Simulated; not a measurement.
A crystal relaxed with r2SCAN has space group Pnnm (No. 58) and a = 4.698 Å, b = 10.671 Å, c = 3.964 Å.

```csv
atom,site,x,y,z
In,4g,0.1236,0.1194,0.0000
Xx,4g,0.9580,0.3445,0.0000
```

r2SCAN gives an indirect gap of 1.78 eV, from Γ–X (0.69 of the way from Γ) to Y–Γ (0.45 of the way from Y); the least direct gap is 2.11 eV at Y–Γ (0.50 of the way from Y). HSE06 gives an indirect gap of 2.19 eV, from Γ–X (0.69 of the way from Γ) to Y–Γ (0.45 of the way from Y); the least direct gap is 2.53 eV at Y–Γ (0.50 of the way from Y). Meshes: r2SCAN 6×4×6, HSE06 4×2×4. r2SCAN's ε∞ is 6.8, 9.5 and 7.2 along x, y and z.

Q: Which element is Xx?
A. Se
B. O
C. S
D. Te

A: C. Xx is S: InS (started from an entry of an open crystallographic database). Around In lie 3 S at 2.53–2.56 Å and 1 In at 2.80 Å; around S lie 3 In at 2.53–2.56 Å.

No spin polarisation and no zero-point or thermal motion.

Spin-orbit coupling is left out, which matters wherever the heavy atoms make up the band edges.

Where an edge lies off the special points, it is a point of the mesh or the k point where a search put PBE's edge or least direct gap, reused for the other functionals, whose own edges may lie a little apart.

The meshes of the hybrids are coarse, so their gaps aren't converged to the digits shown.

Time and hardware: 7 timed runs behind this (inputs of 8 atoms) took 19 s to 4.6 min of wall time each (median 54 s), on 2 threads of AMD EPYC 7R13 (Zen 3), plus one NVIDIA H100 GPU for 2 of the runs. The hosts were shared with other jobs. The program was a development build.
